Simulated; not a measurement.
## How much do the gradients of CaZrGeO5 depend on the method?

Cell: a computed structure from the Materials Project (it need not be an observed phase), atoms as given.

```xyz
16
Lattice="5.6718 0.0000 0.0000 -1.7211 5.5589 0.0000 -1.5717 -2.4146 6.9730" Properties=species:S:1:pos:R:3 pbc="T T T"
Ca    4.1251    0.4468    1.5468
Ca   -1.7461    2.6975    5.4262
Zr    1.1895    1.5721    3.4865
Zr    1.9754    2.7795    0.0000
Ge    3.1499   -0.8342    5.2261
Ge   -0.7709    3.9785    1.7469
O     0.1099    1.3907    5.2277
O     2.2691    1.7536    1.7453
O    -1.2855   -0.8865    6.5138
O     3.6645    4.0308    0.4592
O     1.9749    3.4348    4.1537
O     0.4041   -0.2905    2.8193
O    -0.5888    2.4598    2.6360
O     2.9678    0.6845    4.3370
O     0.7506    4.3324    0.8864
O     1.6283   -1.1881    6.0866
```

Atoms are numbered from 1 in the order listed; like atoms form one site, named after its first atom.

First run. The numbers come from a DFT calculation (PBE, plane waves and PAW, scalar-relativistic, 420 eV cutoff, Γ-centred 5×4×4 k-points, Fermi–Dirac smearing 0.02 eV).

```json
{"site": "Ca", "atom": "1", "V_zz (10²¹ V/m²)": "5.11", "η": "0.60"}
{"site": "Zr3", "atom": "3", "V_zz (10²¹ V/m²)": "-11.20", "η": "0.41"}
{"site": "Zr4", "atom": "4", "V_zz (10²¹ V/m²)": "-13.55", "η": "0.26"}
{"site": "Ge", "atom": "5", "V_zz (10²¹ V/m²)": "3.65", "η": "0.78"}
{"site": "O7", "atom": "7", "V_zz (10²¹ V/m²)": "1.04", "η": "0.97"}
{"site": "O9", "atom": "9", "V_zz (10²¹ V/m²)": "8.05", "η": "0.09"}
{"site": "O11", "atom": "11", "V_zz (10²¹ V/m²)": "8.81", "η": "0.22"}
{"site": "O13", "atom": "13", "V_zz (10²¹ V/m²)": "9.26", "η": "0.20"}
{"site": "O15", "atom": "15", "V_zz (10²¹ V/m²)": "8.32", "η": "0.17"}
```

Second run. The same atoms and settings, except that the functional is r2SCAN and the cutoff is 500 eV.

Question: What does the second run give?

Answer: 

```tsv
site	atom	V_zz	η	change of V_zz
Ca	1	5.28	0.58	+0.17
Zr3	3	-11.28	0.43	-0.08
Zr4	4	-13.73	0.27	-0.18
Ge	5	3.75	0.78	+0.10
O7	7	-0.98	0.96	–
O9	9	8.09	0.07	+0.04
O11	11	8.82	0.21	+0.01
O13	13	9.29	0.20	+0.03
O15	15	8.34	0.16	+0.02
```

The largest change of V_zz along a kept axis is on Zr4, from -13.55 to -13.73. In per cent, |V_zz| changes by +3 on Ca, +1 on Zr, +3 on Ge, 0 to +1 on O (all sites that start above 0.5, bar those whose gradient vanishes or changes sign or whose main axis turns by over 40°). On O7 the largest principal value lies along another axis in the second run, so the two V_zz can't be compared directly.

Without spin–orbit coupling (the program notes it for Zr) the gradients can shift by some per cent, and by up to a factor of two, as the program warns.
For the first run: The largest force is 0.3 eV/Å, so the atoms aren't at the calculated equilibrium and relaxing them would move these values.
For the second run: At this cell the r2SCAN pressure is -5 GPa, so with r2SCAN the cell would shrink if it were relaxed. The entry's cell may itself be off. The largest force is 0.4 eV/Å, so the atoms aren't at the calculated equilibrium and relaxing them would move these values.

Of two timed runs behind this (inputs of 16 atoms), the shorter took 35 s of wall time and the longer 77 s, on one thread of Intel Xeon Platinum 8488C (Sapphire Rapids). Launch command: `dft run input.yaml --threads 1 --pin off --max-ram 2560MiB --backend cpu --events-out ev --progress --plain --runs-dir out`. The hosts were shared with other jobs. The program was a development build.
